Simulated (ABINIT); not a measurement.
Crystal: CaF2.

```
Ca F
1.0
     3.74957    0.00000    0.00000
     0.00000    3.74957    0.00000
     0.00000    0.00000    3.02289
Ca F
1 2
Direct
  0.00000 0.00000 0.50000
  0.50000 0.00000 0.00000
  0.00000 0.50000 0.00000
```

The cell comes from a database or a generator and needn't be the stable form of this composition.

Base run:

* Program: ABINIT 10.8.3 (patched build)
* Functional: PBE
* Potentials or basis: JTH PAW PBE v2.0
* Cutoff: 626 eV
* k mesh: 7 × 7 × 9
* Occupations: fermi-dirac, width 0.05 eV
* Spin: no spin polarisation

Its results: band gap on the k mesh 5.21 eV, indirect (least direct gap 5.75 eV); pressure -0.4 GPa.

Task: After a change of settings the same cell gave: band gap on the k mesh 5.87 eV, indirect (least direct gap 6.40 eV); pressure -4.2 GPa. Which change was it?
A. functional from PBE to LDA; potentials or basis from JTH PAW PBE v2.0 to JTH PAW LDA v2.0
B. functional from PBE to PBEsol
C. functional from PBE to r2SCAN; cutoff from 626 eV to 762 eV; fine-grid cutoff from 1224.51 eV to 1360.57 eV

Result: C.

Caveats: an odd mesh through Γ misses points on the zone boundary, where band edges often lie (some runs); the PAW data sets were made with another functional, which shifts forces and pressure a little (some runs).

Wall time of the runs with 3 atoms in the input: PBE single point, 40 s; LDA band structure, 40 s; PBEsol band structure, 50 s; r2SCAN band structure, 3.2 min. They ran on one thread of Intel Xeon Platinum 8488C (Sapphire Rapids). Launch command: `abinit run.abi > log 2>&1`. This isn't a like-for-like benchmark. The hosts were shared, so the times are rough.
